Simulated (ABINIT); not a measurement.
Input of an ABINIT 10.8.3 (patched build) run:

run.abi

```
ndtset 7
getwfk -1
scalecart1 3*0.9795861087
scalecart2 3*0.9864848297
scalecart3 3*0.9932883884
scalecart4 3*1.0000000000
scalecart5 3*1.0066227096
scalecart6 3*1.0131594038
scalecart7 3*1.0196128224

pp_dirpath "./"
pseudos "Ba.GGA_PBE-dft.xml, O.GGA_PBE-dft.xml"

acell 3.8890872965 3.8890872965 3.8890872965 Angstrom
rprim
     0.0000000000     0.7071067812     0.7071067812
     0.7071067812     0.0000000000     0.7071067812
     0.7071067812     0.7071067812     0.0000000000
ntypat 2
znucl 56 8
natom 2
typat 1 2
xred
     0.0000000000     0.0000000000     0.0000000000
     0.5000000000     0.5000000000     0.5000000000

ecut 16.0
pawecutdg 32.0
pawxcdev 0

kptopt 1
ngkpt 8 8 8
nshiftk 1
shiftk 0.0 0.0 0.0

ixc 11

nband 12
occopt 3
tsmear 0.05 eV

nstep 100
tolvrs 1.0e-9

iomode 3
prtwf 1
prtden 0
prteig 0
prtebands 0
```

Potentials or basis: unnamed-code PAW PBE default generated set, frozen core.

Run with:

```console
$ abinit run.abi > log 2>&1
```

Problem. What does it give for the equilibrium volume?

Solution. 21.64 Å³/atom.

Problem. Predict the pressure derivative of the bulk modulus.

Solution. 4.6.

Problem. Predict the bulk modulus.

Solution. 69 GPa.

Energy against volume, from the lowest point:
```csv
volume (Å³/atom),energy (meV/atom)
19.549,52.89
19.965,32.65
20.381,17.78
20.797,7.72
21.213,1.92
21.629,0.00
22.045,1.57
```

Caveat: pressures at fixed basis lie under the slope of the energies. Zero-point motion and thermal expansion aren't in these numbers.

Run time: the PBE equation of state behind this (2 atoms in its input) took 2.2 min of wall time on one thread of Arm Neoverse V2. The host was shared, so the time is rough.
